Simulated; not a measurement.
# Structure relaxation of V₃Se₄

The calculation used an electronic-structure code, DFT PBE, scalar-relativistic, plane waves, PAW.

The start is a database structure of V₃Se₄, space group C2/m (No. 12).

The final relaxation ran on this input, with the default PAW datasets:

```yaml
crystal:
  lattice:
    - [6.6752921227, -1.7033438854, 0.0]
    - [6.6752921227, 1.7033438854, 0.0]
    - [-2.7002368721, 0.0, 5.5636299131]
  atoms:
    - { symbol: V, position: [0.0, 0.0, 0.0], spin: 1.88 }
    - { symbol: V, position: [0.255396872, 0.255396872, 0.323693873] }
    - { symbol: V, position: [0.744603128, 0.744603128, 0.676306127] }
    - { symbol: Se, position: [0.6413025085, 0.6413025085, 0.9803731646] }
    - { symbol: Se, position: [0.3586974915, 0.3586974915, 0.0196268354] }
    - { symbol: Se, position: [0.1071165808, 0.1071165808, 0.4519788211] }
    - { symbol: Se, position: [0.8928834192, 0.8928834192, 0.5480211789] }
basis:
  ecutwfc: 420
kpoints:
  mp_grid: { grid: [12, 12, 8] }
hamiltonian:
  xc: pbe
scf:
  occupations: { method: gaussian, width: 0.1 }
output:
  forces: true
  stress: true
  eigenvalues: true
  populations: true
magnetization:
  spin_polarized: true
relax:
  adjacent_minimum: "off"
  f_tol: 0.01
  max_steps: 80
  cell: { stress_tol: 0.05 }
```

Launched as:

```bash
dft run input.yaml --threads 4 --pin off --max-ram 10240MiB --backend cpu --events-out ev --progress --plain --runs-dir out
```

It took 3.9 min on 4 threads of Intel(R) Xeon(R) 6975P-C (Granite Rapids), on a shared host, peak memory 3.1 GiB.

End of the output:

```
--- Stress (GPa, compression-positive) ---
       -0.001178       0.000000      -0.002823
        0.000000      -0.009153       0.000000
       -0.002823       0.000000      -0.001554
  P = ⅓ Tr σ = -0.0040 GPa (-0.040 kbar)
  k-point 0 ↑: bands = ["-52.4377", "-51.7637", "-51.7302", "-35.3575", "-35.3558", "-35.3515", "-35.3512", "-35.3423", "-35.3423", "-35.3408", "-35.3407", "-35.3359", "-35.3356", "-35.2953", "-35.2918", "-35.2849", "-35.2846", "-35.2797", "-35.2796", "-35.2746", "-35.2744", "-35.2708", "-35.2708", "-26.3171", "-26.3098", "-26.2868", "-25.7704", "-25.6743", "-25.6722", "-25.5871", "-25.4895", "-25.4472", "-2.3313", "-0.7480", "-0.7011", "-0.4836", "5.9670", "6.4190", "6.6472", "8.9690", "9.2331", "9.6316", "9.7353", "10.3092", "10.5275", "11.1668", "11.2703", "11.6676", "11.7135", "12.0738", "12.0866", "12.3129", "12.4117", "12.8487", "13.3670", "13.7278", "13.7889", "14.1233", "14.2196", "15.0313", "15.4291", "15.6060", "15.6903"]
  k-point 1 ↑: bands = ["-52.4377", "-51.7637", "-51.7302", "-35.3575", "-35.3558", "-35.3515", "-35.3512", "-35.3423", "-35.3423", "-35.3408", "-35.3407", "-35.3359", "-35.3356", "-35.2953", "-35.2917", "-35.2849", "-35.2846", "-35.2797", "-35.2796", "-35.2746", "-35.2744", "-35.2708", "-35.2707", "-26.3170", "-26.3098", "-26.2868", "-25.7699", "-25.6743", "-25.6728", "-25.5871", "-25.4892", "-25.4475", "-2.2801", "-0.7799", "-0.7547", "-0.4947", "6.0002", "6.5893", "6.7423", "8.9527", "9.2525", "9.6024", "9.7854", "10.1006", "10.5603", "10.9115", "11.1769", "11.4449", "11.7793", "11.8535", "12.2608", "12.3407", "12.5523", "12.9053", "13.2304", "13.5688", "13.8082", "14.2669", "14.3288", "15.0870", "15.1887", "15.5869", "15.8625"]
  k-point 2 ↑: bands = ["-52.4377", "-51.7637", "-51.7302", "-35.3575", "-35.3558", "-35.3515", "-35.3512", "-35.3423", "-35.3423", "-35.3408", "-35.3407", "-35.3359", "-35.3356", "-35.2954", "-35.2917", "-35.2849", "-35.2846", "-35.2797", "-35.2796", "-35.2746", "-35.2744", "-35.2709", "-35.2706", "-26.3169", "-26.3098", "-26.2867", "-25.7685", "-25.6742", "-25.6741", "-25.5873", "-25.4887", "-25.4484", "-2.1313", "-0.9786", "-0.7869", "-0.5207", "6.1789", "6.9324", "7.0311", "8.8891", "9.2996", "9.5614", "9.6115", "9.8983", "10.2034", "10.6002", "11.0996", "11.2032", "11.6016", "11.7706", "12.3756", "12.5495", "12.6289", "12.9321", "13.1411", "13.3031", "13.9152", "14.2637", "14.5807", "14.7875", "15.1923", "15.5968", "16.0808"]
  k-point 319 ↓: bands = ["-51.7531", "-51.7196", "-50.6642", "-35.3659", "-35.3635", "-35.3606", "-35.3602", "-35.3474", "-35.3474", "-35.3461", "-35.3460", "-35.3406", "-35.3400", "-35.2985", "-35.2970", "-35.2899", "-35.2894", "-35.2837", "-35.2828", "-35.2772", "-35.2771", "-35.2756", "-35.2751", "-25.7042", "-25.6896", "-25.6604", "-25.6030", "-25.5055", "-25.4193", "-24.7888", "-24.4795", "-24.3669", "-1.6246", "-1.4542", "-0.9711", "-0.5864", "6.8029", "7.2969", "8.0946", "8.2938", "8.8695", "9.4735", "9.9476", "10.0022", "10.2632", "10.7013", "10.9032", "11.0689", "11.8054", "11.8077", "12.5000", "12.8369", "13.4498", "13.5435", "13.8124", "14.2922", "14.5233", "14.5901", "14.9279", "15.1629", "15.4087", "15.8106", "16.0126"]
--- Relaxed structure (3 steps of the walk, 2 accepted, 1 SCFs on fresh bases) ---
  F+E_penalty+E_count = -30618.68411715 eV   max|allowed force component| = 3.068e-3 eV/Å   (the final SCF, on the basis selected at the relaxed cell)
  cell:  # Å, volume = 126.4523 Å³
    - [6.676493, -1.701954, -0.000975]
    - [6.676493, 1.701954, -0.000975]
    - [-2.701535, 0.000000, 5.564568]
  atoms:
    - { symbol: V, position: [0.000000, 0.000000, 0.000000] }
    - { symbol: V, position: [0.255269, 0.255269, 0.323652] }
    - { symbol: V, position: [0.744731, 0.744731, 0.676348] }
    - { symbol: Se, position: [0.641289, 0.641289, 0.980194] }
    - { symbol: Se, position: [0.358711, 0.358711, 0.019806] }
    - { symbol: Se, position: [0.107121, 0.107121, 0.451979] }
    - { symbol: Se, position: [0.892879, 0.892879, 0.548021] }
--- Löwdin populations: 7 sites ---
  site symbol q [e]    m [muB]
     0      V     12.3518     2.0897
     1      V     12.4723     0.0162
     2      V     12.4723     0.0162
     3     Se     16.3709    -0.0607
     4     Se     16.3709    -0.0607
     5     Se     16.2369    -0.0318
     6     Se     16.2369    -0.0318
  spilling = 0.004738 (of n_electrons = 103.000000)
```

Absolute energies hang on the potentials; compare differences alone.

The result has space group C2/m (No. 12). V on Wyckoff site a (1 atom of the primitive cell) has 6 Se at 2.52–2.58 Å; V on Wyckoff site i (2 atoms of the primitive cell) is coordinated by 3 Se at 2.43–2.44 Å, 2 Se at 2.63 Å, 1 Se at 2.78 Å and 2 V at 2.82 Å (next V at 3.11 Å); Se on Wyckoff site i (2 atoms of the primitive cell) has 5 V at 2.58–2.78 Å; Se on Wyckoff site i (2 atoms of the primitive cell) has 4 V at 2.43–2.52 Å.

Against the elements it lies at -0.73 eV/atom. Formation energies are uncorrected and refer to the elements' standard structures at the same level.

For metals, differences of a few meV/atom aren't resolved.

Symmetry constrained the relaxation, so the result can be a saddle point.